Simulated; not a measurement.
Runs of the program on CuAu3. The structure is cubic, space group Pm-3m (No. 221). The conventional cell has a = 3.980 Å, b = 3.980 Å, c = 3.980 Å, α = 90.00°, β = 90.00°, γ = 90.00°. Au (site symmetry 4/mmm) has 8 Au at 2.81 Å and 4 Cu at 2.81 Å as nearest neighbours. Cu (site symmetry m-3m) has 12 Au at 2.81 Å as nearest neighbours.

```tsv
task	level	potentials or basis	cutoff (eV)	basis error allowed	pressure (GPa)	V0 of scaled cells (Å³/atom)	B0 (GPa)
band structure	r2SCAN	all-electron LAPW, scalar-relativistic	244	0.002 eV/atom	(c)	-	-
equation of state	PBEsol	all-electron LAPW, scalar-relativistic	-	0.001 eV/atom	-	15.67	175
equation of state	LDA	all-electron LAPW, scalar-relativistic	-	0.002 eV/atom	-	15.24	195
band structure	LDA	all-electron LAPW, scalar-relativistic	244	0.002 eV/atom	-5.9	-	-
equation of state	PBEsol	all-electron LAPW, scalar-relativistic	-	0.002 eV/atom	-	15.67	175
band structure	PBEsol	all-electron LAPW, non-relativistic	244	0.002 eV/atom	(a)	-	-
band structure	PBEsol	all-electron LAPW, inner shells corrected to Dirac's equation	244	0.002 eV/atom	(b)	-	-
band structure	PBEsol	all-electron LAPW, scalar-relativistic	244	0.002 eV/atom	-1.0	-	-
single point	PBEsol	all-electron LAPW, scalar-relativistic	263	0.001 eV/atom	-1.0	-	-
equation of state	r2SCAN	all-electron LAPW, scalar-relativistic	-	0.002 eV/atom	-	16.09	154
band structure	PBEsol	all-electron PAW datasets made for the crystal	260	-	-1.0	-	-
```

Alike in all rows: no spin polarisation; cell as given; k mesh 7 × 7 × 7; smearing fermi-dirac 0.05 eV.

Task: Estimate the missing entries.

Result: (a) 22.8; (b) -0.9; (c) 3.4.

Caveats: relativity is left out, which matters for the heavier elements (some runs).

Not every run made on this cell is shown here.

Wall-clock times with 4 atoms in the input: LDA band structure, 11 s; r2SCAN band structure, 13 s; PBEsol single point, 22 s; PBEsol band structure (4 runs), 13 to 29 s each; PBEsol equation of state (2 runs), 2.7 to 3 min each; LDA equation of state, 3 min; r2SCAN equation of state, 3.6 min. They ran on 2 threads of various AMD EPYC, Arm Neoverse and Intel Xeon processors. Each time covers all that its run computed. The hosts were shared, so the times are rough. The program was a development build.
